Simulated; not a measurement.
# AlRh (Pm-3m): further runs

One crystal, AlRh, is run at these levels: PBEsol; tasks: single point, equation of state.

Everything below comes from runs of the program. Logs are shortened: lines on timing, memory, paths and dates and some standing lists are left out, and cuts for length are marked.

### 1 The crystal as given

It takes space group Pm-3m (No. 221, cubic). The conventional cell has a = 2.977 Å, b = 2.977 Å, c = 2.977 Å, α = 90.00°, β = 90.00°, γ = 90.00°. Around Rh (site symmetry m-3m) lie 8 Al at 2.58 Å. Around Al (site symmetry m-3m) lie 8 Rh at 2.58 Å.

The cell comes from a database or a generator and needn't be the stable form of this composition.

### 2 Single point, PBEsol, 12.40 Å³/atom (volume scaled by 0.94)

Input file input.yaml:

```yaml
crystal:
  lattice:
    - [2.9165437328, 0.0, 0.0]
    - [0.0, 2.9165437328, 0.0]
    - [0.0, 0.0, 2.9165437328]
  atoms:
    - { symbol: Rh, position: [0.5, 0.5, 0.5] }
    - { symbol: Al, position: [0.0, 0.0, 0.0] }
kpoints:
  mp_grid: { grid: [9, 9, 9] }
scf:
  occupations: { method: fermi_dirac, width: 0.05 }
hamiltonian:
  xc: pbesol
  pseudopotentials: { kind: all_electron, lapw: { basis_error: 0.001 } }
output:
  forces: true
  stress: true
  eigenvalues: true
```

Potentials or basis: all-electron LAPW, scalar-relativistic.

Run with:

```console
> dft run input.yaml --threads 1 --pin off --max-ram 3072MiB --backend cpu --events-out ev --progress --plain --runs-dir out
```

Standard output:

```text
Warning: RAYON_NUM_THREADS=1 ignored (pool sized by the plan → 1); use --threads N
LAPW: plane waves up to 8.237 Å⁻¹, error target 1.0e-3 eV per atom; small_component_spin mean_spin; Al in spheres of 1.139 Å, 11 of its electrons in bands, Dirac shells []; Rh in spheres of 1.387 Å, 27 of its electrons in bands, Dirac shells [] (how accurate: hamiltonian.pseudopotentials.lapw.basis_error, Limitations)
Engine: dft, x86_64-unknown-linux-gnu
Pseudopotentials: kind: all_electron
Pseudopotential: Rh, LAPW, valence charge 27, lapw/all_electron/scalar/gaussian/Rh, Koelling and Harmon's equation, gaussian nucleus
Pseudopotential: Al, LAPW, valence charge 11, lapw/all_electron/scalar/gaussian/Al, Koelling and Harmon's equation, gaussian nucleus
Functional definition: PBEsol
  exchange = pbesol_x
  correlation = pbesol_c
Crystal: 2 atoms, lattice volume = 24.809 Å³
Basis set: ecut = 258.51181266657665 eV, 251 PW (Γ), exchange–correlation at level 2
Bands: 23, of which v1, the nominal top of the filled ones, is band 19 counted from 1 (18 counted from 0)
Symmetry: 48 space group operations
Space group: Pm-3m (ITA 221), of the structure as read, at distance tolerance 2.9e-5 Å
k-points: 35 of 729
Non-local potential: Rh, projectors of the file, none
Non-local potential: Al, projectors of the file, none
Initial density: superposition of atomic densities (chi_scale 0.1, normalization cell, long waves kept (reshape's long-wave potential 0.00 eV rms))
Initial wavefunctions: plane waves of lowest kinetic energy (no species holds an atomic orbital)
Functional: x = pbesol(κ = 0.804, μ = 0.12345679012345678), c = pbesol(β = 0.046)
iter 1 solved again at ethr=5.13e-4 eV; its pass at ethr=1.00e-1 eV (dr2=1.95e-1 eV) is discarded
SCF iter   1: F=—  HF=-136720.461680 eV  |F-HF|=—  |Δ(HF+E_count)|=         —  Δρ=3.43e-2  dr2=1.96e-1  ethr=5.13e-4  ⟨swp⟩=2.6  Hψ=5360  notcnv=0
preconditioner: auto → none  [metal: Δε(μ)=0.048 eV  Ē_g=9.696 eV  σ=0.050 eV  W_gap=0.23  n_scr=6 (ndim 8)  ℏωp=25.8 eV  f_vac=0.000  D(μ)=0.67/eV (n_scr^D=6)  sad-step TF]
SCF iter   2: F=—  HF=-136720.261354 eV  |F-HF|=—  |Δ(HF+E_count)|=   2.00e-1  Δρ=2.95e-2  dr2=3.35e-1  ethr=5.13e-4  ⟨swp⟩=3.0  Hψ=2612  notcnv=0
iter 3 solved again at ethr=3.92e-5 eV; its pass at ethr=5.13e-4 eV (dr2=1.49e-2 eV) is discarded
SCF iter   3: F=—  HF=-136719.884915 eV  |F-HF|=—  |Δ(HF+E_count)|=   3.76e-1  Δρ=9.01e-3  dr2=1.49e-2  ethr=3.92e-5  ⟨swp⟩=2.0  Hψ=3892  notcnv=0
SCF iter   4: F=—  HF=-136719.872738 eV  |F-HF|=—  |Δ(HF+E_count)|=         —  Δρ=6.65e-4  dr2=7.37e-5  ethr=3.92e-5  ⟨swp⟩=2.0  Hψ=2316  notcnv=0
the basis was enlarged: its passes take 676.4 KiB over the memory plan, 1 of 1 planned eigensolver slots
SCF iter   5: F=—  HF=-136719.872687 eV  |F-HF|=—  |Δ(HF+E_count)|=   5.08e-5  Δρ=1.74e-4  dr2=4.10e-6  ethr=1.94e-7  ⟨swp⟩=2.4  Hψ=2306  notcnv=0
SCF iter   6: F=—  HF=-136719.872688 eV  |F-HF|=—  |Δ(HF+E_count)|=   4.97e-7  Δρ=2.09e-5  dr2=6.06e-8  ethr=1.08e-8  ⟨swp⟩=2.1  Hψ=2283  notcnv=0
SCF iter   7: F=-136719.872688 eV  HF=-136719.872688 eV  |F-HF|=4.95e-9  |Δ(HF+E_count)|=   7.63e-8  Δρ=4.22e-6  dr2=3.95e-9  ethr=1.60e-10  ⟨swp⟩=2.4  Hψ=2308  notcnv=0
SCF 1 converged in 7 iterations: F = -136719.872688 eV  dr2 = 3.95e-9
SCF converged after 7 iterations
Free energy (F): -136719.872688 eV
Harris-Foulkes:  -136719.872688 eV  (|F-HF|=4.95e-9)
Internal energy: -136719.870649 eV  (E = F + TS)
E sigma→0 (E₀):  -136719.871669 eV
Entropy (-TS):   -0.002038 eV (-1.019 meV/atom)
Fermi energy:    20.733222 eV
--- Per-component energies (eV) ---
  E_band       = -3264.789972
  E_kinetic    = 142156.621292
  E_xc         = -4213.868358
  E_electrostatic = -274662.623583  (all electrons and nuclei)
  E_smearing   = -0.002038  (= −TS)
  E_closure    = 0.000000  (closes the sum)
  E_atoms      = -136705.516908  (free atoms, spherical and without spin; not in F)
  Σ components = -136719.872688   (vs F -136719.872688, Δ=0.00e0)
  Basis errors (estimates in eV, not in F): energy 2.7e-4 per atom: plane waves 2.3e-4 (1.2e-4 summed), levels above the bands 1.2e-66, relativity 1.4e-8, radial functions 4.1e-5, core shells 1.3e-7; eigenvalues (radial functions only) 2.3e-6; not estimated: angular momenta, meshes, grids; target (lapw.basis_error) 1.0e-3; muffin-tin radii Al 1.139 Å, Rh 1.387 Å
--- Forces (eV/Å), atoms counted from 1 ---
  atom   1  Rh     0.00000000    -0.00000000    -0.00000000
  atom   2  Al    -0.00000000    -0.00000000    -0.00000000
  max |Σ_I F_I| component: 6.18e-30 eV/Å
--- Stress (GPa, compression-positive) ---
       13.510878       0.000000      -0.000000
        0.000000      13.510878       0.000000
       -0.000000       0.000000      13.510878
  P = ⅓ Tr σ = 13.5109 GPa (135.109 kbar)
--- Band table (eV; the first three rows and the last of 35) ---
  k-point 0: bands = ["-276.2768", "-276.2768", "-276.2405", "-276.2405", "-276.2405", "-82.0303", "-58.1659", "-43.7064", "-43.7064", "-43.7064", "-26.0476", "-26.0476", "-26.0476", "9.4436", "15.3297", "15.3297", "18.9513", "18.9513", "18.9513", "26.0185", "26.0185", "26.0185", "30.6432"]
  k-point 1: bands = ["-276.2768", "-276.2768", "-276.2405", "-276.2405", "-276.2405", "-82.0302", "-58.1643", "-43.7074", "-43.7063", "-43.7063", "-26.0702", "-26.0458", "-26.0458", "9.6894", "15.4091", "15.4202", "18.7028", "18.7028", "18.9779", "24.8309", "26.4607", "26.4607", "30.1801"]
  k-point 2: bands = ["-276.2768", "-276.2768", "-276.2405", "-276.2405", "-276.2405", "-82.0300", "-58.1602", "-43.7102", "-43.7059", "-43.7059", "-26.1270", "-26.0413", "-26.0413", "10.3991", "15.5469", "15.6201", "18.1587", "18.1587", "19.0461", "22.9368", "27.5846", "27.5846", "29.1240"]
  k-point 34: bands = ["-276.2768", "-276.2768", "-276.2405", "-276.2405", "-276.2405", "-82.0281", "-58.1257", "-43.7142", "-43.7142", "-43.7142", "-26.1910", "-26.1907", "-26.1907", "14.3235", "14.5240", "14.5240", "19.9599", "19.9599", "22.4796", "23.2254", "23.8873", "23.8873", "28.1986"]
```

Run time: 7.7 s. Hardware: 1 thread of Intel Xeon at 2.70GHz, shared host; peak memory 0.31 GiB.

Results:

* Free energy: -136719.8727 eV
* Pressure: 13.5 GPa
* Band gap on the k mesh: none (metal or under the smearing width)

### 3 Single point, PBEsol, 12.67 Å³/atom (volume scaled by 0.96)

Edit input.yaml of step 2 so:

```diff
@@ -2,5 +2,5 @@
   lattice:
-    - [2.9165437328, 0.0, 0.0]
-    - [0.0, 2.9165437328, 0.0]
-    - [0.0, 0.0, 2.9165437328]
+    - [2.9370834499, 0.0, 0.0]
+    - [0.0, 2.9370834499, 0.0]
+    - [0.0, 0.0, 2.9370834499]
   atoms:
```

Potentials or basis: all-electron LAPW, scalar-relativistic.

Run with:

```console
> dft run input.yaml --threads 1 --pin off --max-ram 3072MiB --backend cpu --events-out ev --progress --plain --runs-dir out
```

Wall time 6.2 s (1 thread of Intel Xeon at 2.70GHz, shared host); peak memory 0.31 GiB.

The run converged. Its results:

- Free energy: -136719.9080 eV
- Pressure: 8.1 GPa
- Band gap on the k mesh: none (metal or under the smearing width)

### 4 Single point, PBEsol, 12.93 Å³/atom (volume scaled by 0.98)

Edit input.yaml of step 3 so:

```diff
@@ -2,5 +2,5 @@
   lattice:
-    - [2.9370834499, 0.0, 0.0]
-    - [0.0, 2.9370834499, 0.0]
-    - [0.0, 0.0, 2.9370834499]
+    - [2.9573398379, 0.0, 0.0]
+    - [0.0, 2.9573398379, 0.0]
+    - [0.0, 0.0, 2.9573398379]
   atoms:
```

Run with:

```console
> dft run input.yaml --threads 1 --pin off --max-ram 3072MiB --backend cpu --events-out ev --progress --plain --runs-dir out
```

It took 6.3 s on 1 thread of Intel Xeon at 2.70GHz, shared host; peak memory 0.31 GiB.

The run converged. Its results:

```yaml
Free_energy: -136719.9264 eV
Pressure: 3.2 GPa
Band_gap_on_the_k_mesh: none (metal or under the smearing width)
```

### 5 Single point, PBEsol, 13.20 Å³/atom

Edit input.yaml of step 4 so:

```diff
@@ -2,5 +2,5 @@
   lattice:
-    - [2.9573398379, 0.0, 0.0]
-    - [0.0, 2.9573398379, 0.0]
-    - [0.0, 0.0, 2.9573398379]
+    - [2.97732247, 0.0, 0.0]
+    - [0.0, 2.97732247, 0.0]
+    - [0.0, 0.0, 2.97732247]
   atoms:
```

Run with:

```console
> dft run input.yaml --threads 1 --pin off --max-ram 3072MiB --backend cpu --events-out ev --progress --plain --runs-dir out
```

It took 6.7 s on 1 thread of Intel Xeon at 2.70GHz, shared host; peak memory 0.31 GiB.

The run converged. Its results:

```yaml
Free_energy: -136719.9294 eV
Pressure: -1.2 GPa
Band_gap_on_the_k_mesh: none (metal or under the smearing width)
```

### 6 Single point, PBEsol, 13.46 Å³/atom (volume scaled by 1.02)

Edit input.yaml of step 5 so:

```diff
@@ -2,5 +2,5 @@
   lattice:
-    - [2.97732247, 0.0, 0.0]
-    - [0.0, 2.97732247, 0.0]
-    - [0.0, 0.0, 2.97732247]
+    - [2.997040412, 0.0, 0.0]
+    - [0.0, 2.997040412, 0.0]
+    - [0.0, 0.0, 2.997040412]
   atoms:
```

Potentials or basis: all-electron LAPW, scalar-relativistic.

Run with:

```console
> dft run input.yaml --threads 1 --pin off --max-ram 3072MiB --backend cpu --events-out ev --progress --plain --runs-dir out
```

It took 9 s on 1 thread of Intel Xeon at 2.70GHz, shared host; peak memory 0.31 GiB.

Results (log left out):

```yaml
Free_energy: -136719.9189 eV
Pressure: -5.1 GPa
Band_gap_on_the_k_mesh: none (metal or under the smearing width)
```

### 7 Single point, PBEsol, 13.72 Å³/atom (volume scaled by 1.04)

Edit input.yaml of step 6 so:

```diff
@@ -2,5 +2,5 @@
   lattice:
-    - [2.997040412, 0.0, 0.0]
-    - [0.0, 2.997040412, 0.0]
-    - [0.0, 0.0, 2.997040412]
+    - [3.0165022587, 0.0, 0.0]
+    - [0.0, 3.0165022587, 0.0]
+    - [0.0, 0.0, 3.0165022587]
   atoms:
```

Run with:

```console
> dft run input.yaml --threads 1 --pin off --max-ram 3072MiB --backend cpu --events-out ev --progress --plain --runs-dir out
```

It took 9.1 s on 1 thread of Intel Xeon at 2.70GHz, shared host; peak memory 0.31 GiB.

The run converged. Its results:

- Free energy: -136719.8961 eV
- Pressure: -8.6 GPa
- Band gap on the k mesh: none (metal or under the smearing width)

### 8 Single point, PBEsol, 13.99 Å³/atom (volume scaled by 1.06)

Edit input.yaml of step 7 so:

```diff
@@ -2,5 +2,5 @@
   lattice:
-    - [3.0165022587, 0.0, 0.0]
-    - [0.0, 3.0165022587, 0.0]
-    - [0.0, 0.0, 3.0165022587]
+    - [3.0357161669, 0.0, 0.0]
+    - [0.0, 3.0357161669, 0.0]
+    - [0.0, 0.0, 3.0357161669]
   atoms:
```

Run with:

```console
> dft run input.yaml --threads 1 --pin off --max-ram 3072MiB --backend cpu --events-out ev --progress --plain --runs-dir out
```

Wall time 6.3 s (1 thread of Intel Xeon at 2.70GHz, shared host); peak memory 0.31 GiB.

It converged, with:

| Quantity | Value |
| --- | --- |
| Free energy | -136719.8624 eV |
| Pressure | -11.8 GPa |
| Band gap on the k mesh | none (metal or under the smearing width) |

### 9 Equation of state, PBEsol

Potentials or basis: all-electron LAPW, scalar-relativistic.

No new run: the results of the series are fitted here.

What came out:

```yaml
Equilibrium_volume: 13.12 Å³/atom
Bulk_modulus: 212 GPa
Pressure_derivative_of_the_bulk_modulus: 4.5
```

Energy against volume, from the lowest point:
| volume (Å³/atom) | energy (meV/atom) |
| --- | --- |
| 12.404 | 28.38 |
| 12.668 | 10.71 |
| 12.932 | 1.54 |
| 13.196 | 0.00 |
| 13.460 | 5.28 |
| 13.724 | 16.67 |
| 13.988 | 33.51 |
